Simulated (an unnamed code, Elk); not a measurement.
Core levels of HgTe

```yaml
crystal:
  lattice:
    - [0.00000, 3.22350, 3.22350]
    - [3.22350, 0.00000, 3.22350]
    - [3.22350, 3.22350, 0.00000]
  atoms:
    - { symbol: Hg, position: [0.00000, 0.00000, 0.00000] }
    - { symbol: Te, position: [0.75000, 0.75000, 0.75000] }
```

Atom numbers follow the list: Hg1, Te2.

The cell is COD entry 1539232, as deposited and not checked against the literature; nothing was relaxed.

Computed with Elk 11.2.3 with local patches, DFT, PBE, all-electron APW+lo, Dirac cores, scalar-relativistic bands.

Sampling and basis: a Γ-centred 9×9×9 k mesh, Fermi–Dirac smearing of 0.0816 eV, R·Kmax = 8 on the mean sphere radius, lmax = 10, no spin polarisation; the unnamed code's LAPW agrees with Elk's plain run of this crystal in finding no gap (where the two part, Elk's levels and gaps are left out).

Levels are Kohn–Sham eigenvalues in eV below the Fermi level. Cores are solved by the Dirac equation on point nuclei, without Breit or QED terms; the bands are scalar-relativistic. These are initial-state values: measured binding energies are usually larger (except deep s levels of the heaviest atoms), while splittings and shifts carry over better.

Hg1 (sphere radius 2.52 bohr, 78.31 e inside): 1s 83047.0, 2s 14704.3, 2p1/2 14105.3, 2p3/2 12157.1, 3s 3487.1, 3p1/2 3217.9, 3p3/2 2786.4, 3d3/2 2341.8, 3d5/2 2249.4, 4s 764.75, 4p1/2 649.41, 4p3/2 545.20, 4d3/2 357.02, 4d5/2 337.59, 4f5/2 95.44, 4f7/2 91.24, 5s 115.16
Te2 (sphere radius 2.34 bohr, 49.16 e inside): 1s 31602.3, 2s 4840.7, 2p1/2 4534.9, 2p3/2 4260.4, 3s 959.55, 3p1/2 833.86, 3p3/2 782.70, 3d3/2 561.09, 3d5/2 550.39, 4s 159.49, 4p1/2 116.31, 4p3/2 106.60

(1) What are the spin–orbit splittings of the core shells of Te2?

Shifts from these values (positive: deeper below the Fermi level) under changes of the run:

```csv
change,Hg1 1s (eV),Hg1 5s (eV),Te2 1s (eV),Te2 4p3/2 (eV)
functional AM05,-62.01,+0.07,?,?
volume scaled by 0.96,+0.16,+0.18,+0.11,+0.12
volume scaled by 0.98,+0.08,+0.09,+0.05,+0.06
functional revPBE,+1.94,-0.02,+1.17,+0.03
volume scaled by 1.02,-0.07,-0.08,-0.05,-0.06
volume scaled by 1.04,-0.15,-0.16,-0.09,-0.11
volume scaled by 0.94,+0.25,+0.28,+0.16,+0.19
volume scaled by 1.01,-0.04,-0.04,-0.03,-0.03
volume scaled by 0.99,+0.04,+0.04,+0.02,+0.03
volume scaled by 1.06,-0.21,-0.23,-0.14,-0.16
```

(2) Give the missing entry: row "functional AM05", column "Te2 4p3/2 (eV)".

(3) What belongs in the row "functional AM05", column "Te2 1s (eV)"?

Results:

(1) 2p 274.5 eV, 3p 51.2 eV, 3d 10.7 eV, 4p 9.7 eV.

(2) -0.27.

(3) -33.43.

Wall times with 2 atoms in the input: unnamed code, 43 s, on one thread of Arm Neoverse N1 or Intel Xeon Platinum 8375C (Ice Lake), where recorded. Time covers all that its run computed. Some hosts were shared with other jobs. The unnamed code was a development build.
